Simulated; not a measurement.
HBr on the (100) surface of Ta, space group Fm-3m (No. 225) (top face towards +c; held atoms: 1, 2, 3, 4, 5, 6, 7, 8), one molecule per 35.0 Å². Starting structure (flat, lowest atom Br over a top Ta site; the molecule's atoms stand last):

```yaml
crystal:
  lattice:
    - [5.91368, 0.00000, 0.00000]
    - [0.00000, 5.91368, 0.00000]
    - [0.00000, 0.00000, 24.27241]
  atoms:
    - { symbol: Ta, position: [0.25000, 0.25000, 0.32959] }
    - { symbol: Ta, position: [0.25000, 0.75000, 0.32959] }
    - { symbol: Ta, position: [0.75000, 0.25000, 0.32959] }
    - { symbol: Ta, position: [0.75000, 0.75000, 0.32959] }
    - { symbol: Ta, position: [0.50000, 0.50000, 0.41573] }
    - { symbol: Ta, position: [0.50000, 0.00000, 0.41573] }
    - { symbol: Ta, position: [0.00000, 0.50000, 0.41573] }
    - { symbol: Ta, position: [0.00000, 0.00000, 0.41573] }
    - { symbol: Ta, position: [0.75000, 0.75000, 0.50766] }
    - { symbol: Ta, position: [0.75000, 0.25000, 0.50766] }
    - { symbol: Ta, position: [0.25000, 0.75000, 0.50766] }
    - { symbol: Ta, position: [0.25000, 0.25000, 0.50766] }
    - { symbol: Ta, position: [0.00000, 0.00000, 0.59116] }
    - { symbol: Ta, position: [0.00000, 0.50000, 0.59116] }
    - { symbol: Ta, position: [0.50000, 0.00000, 0.59116] }
    - { symbol: Ta, position: [0.50000, 0.50000, 0.59116] }
    - { symbol: Br, position: [0.00000, 0.00000, 0.74359] }
    - { symbol: H, position: [0.88710, 0.23259, 0.74359] }
```

The calculation used DFT PBE+D3(BJ), scalar-relativistic, plane waves, PAW. Plane waves to 420 eV, a k mesh through Γ of 3×3×1 on the computed 18-atom cell and Gaussian smearing (0.10 eV); no spin polarisation. A dipole correction removes the field between periodic images along c.

E_ads is per molecule, from the clean relaxed slab and the free relaxed molecule; negative means bound; no zero-point or thermal terms, forces under 0.04 eV/Å, and the free molecule is spin-polarised where open-shell. Heights count from the highest slab atom.

Q: How strongly does it adsorb?

A: -0.84 eV.

Q: Does the molecule survive, and how close does it come to the surface?

A: It stays whole. Its lowest atom lies 2.66 Å over the highest slab atom; shortest contacts Br–Ta 2.72 Å.

Q: How do the dipole along +c and the top face's work function change?

A: The dipole changes by +0.201 e·Å a cell, the work function by -1.10 eV.

Each end is the local minimum that its start leads to. The pieces were run without spin polarisation.

The reference crystal is the fcc form of Ta, which isn't its usual structure.

Wall time of the runs, where recorded: PBE+D3(BJ) cell relaxation, 4 s; PBE+D3(BJ) single point (3 runs, 2 to 18 atoms), 1.3 to 16 s each; PBE+D3(BJ) relaxation (4 runs, 2 to 18 atoms), 13 s to 7.6 min each. They ran on 4 threads of Arm Neoverse V1 or Intel Xeon Platinum 8259CL (Skylake/Cascade Lake). Launch command of the longest: `dft run input.yaml --threads 4 --pin off --max-ram 10240MiB --backend cpu --events-out ev --progress --plain --runs-dir out`. The times give a sense of scale, and aren't a controlled comparison. The hosts were shared, so the times are rough. The program was a development build.
